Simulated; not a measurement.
# Ta2C under changes of volume

One of the cells (13.774 Å³/atom); the others are scaled copies at fixed shape and fractional positions:

```
CELL_PARAMETERS angstrom
3.10590 0.00000 0.00000
-1.55295 2.68979 0.00000
0.00000 0.00000 4.94640
ATOMIC_POSITIONS crystal
Ta 0.66667 0.33333 0.74799
Ta 0.33333 0.66667 0.25201
C 0.00000 0.00000 0.00000
```

```yaml
Program: an electronic-structure code
Functional: PBEsol
Potentials_or_basis: all-electron LAPW, scalar-relativistic
Cutoff: 343 eV (chosen from the basis error)
Basis_error_allowed: 0.001 eV/atom
k_mesh: 10 × 10 × 6
Occupations: fermi-dirac, width 0.05 eV
Spin: no spin polarisation
```

```csv
volume (Å³/atom),energy over the lowest point (meV/atom),pressure (GPa),largest force (eV/Å)
12.948,31.47,16.2,0.586
13.223,9.92,9.0,0.374
13.499,0.00,2.6,0.179
13.774,0.58,-3.2,0.002
14.050,10.63,-8.4,0.168
14.325,?,?,?
14.601,55.50,-17.4,0.463
```

Task: What does the run at 14.325 Å³/atom give?

Result: Energy over the lowest point 29.22 meV/atom; pressure -13.1 GPa; largest force 0.321 eV/Å.

Worked out: A Birch-Murnaghan fit of order 3 (a polynomial in V^(-2/3)) to the other rows has its minimum at 13.62 Å³/atom with B0 = V·E''(V) = 288 GPa and B' = 4.1 at fixed shape and positions, which overstates the stiffness. It gives 29.18 meV/atom at 14.325 Å³/atom, against the run's 29.22, and -dE/dV = -13.1 GPa, against -13.1.

Energies are extrapolated to zero smearing.

Time and hardware: 7 timed runs behind this (PBEsol single point; inputs of 3 atoms) took 38 to 40 s of wall time each (median 38 s), on 2 threads of Arm Neoverse V1. Launch command: `dft run input.yaml --threads 2 --pin off --max-ram 8192MiB --backend cpu --events-out ev --progress --plain --runs-dir out`. The hosts were shared, so the times are rough. The program was a development build.
